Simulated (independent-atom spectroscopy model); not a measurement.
Simulated microprobe data: single-scattering Monte Carlo (8000 tracks, Dirac elastic cross sections, Joy-Luo stopping), k-ratios against notional pure-element standards, absorption on the way out, no fluorescence or Coster-Kronig feeding. H to Be give no line.

Task: At 20 keV and take-off angle 40° a compound of density 8.216 g/cm³ gives the k-ratios Ca Kα 0.107, In Lα 0.259, Au Mα 0.507. It holds only these elements. What is its simplest formula?

Result: The composition follows by iterating the matrix correction: CaInAu, with mass fractions Ca 11.4 %, In 32.6 %, Au 56.0 %. The matrix corrections, mass fraction over k-ratio, are Ca 1.06, In 1.26, Au 1.10; the escaping fractions of the generated X-rays are Ca 0.71, In 0.65, Au 0.65.

Run: 0.87 s of CPU time on 1 thread of Intel(R) Xeon(R) Processor @ 2.60GHz (shared host), peak memory 0.87 GiB. The time includes the standards where they had not yet been cached.
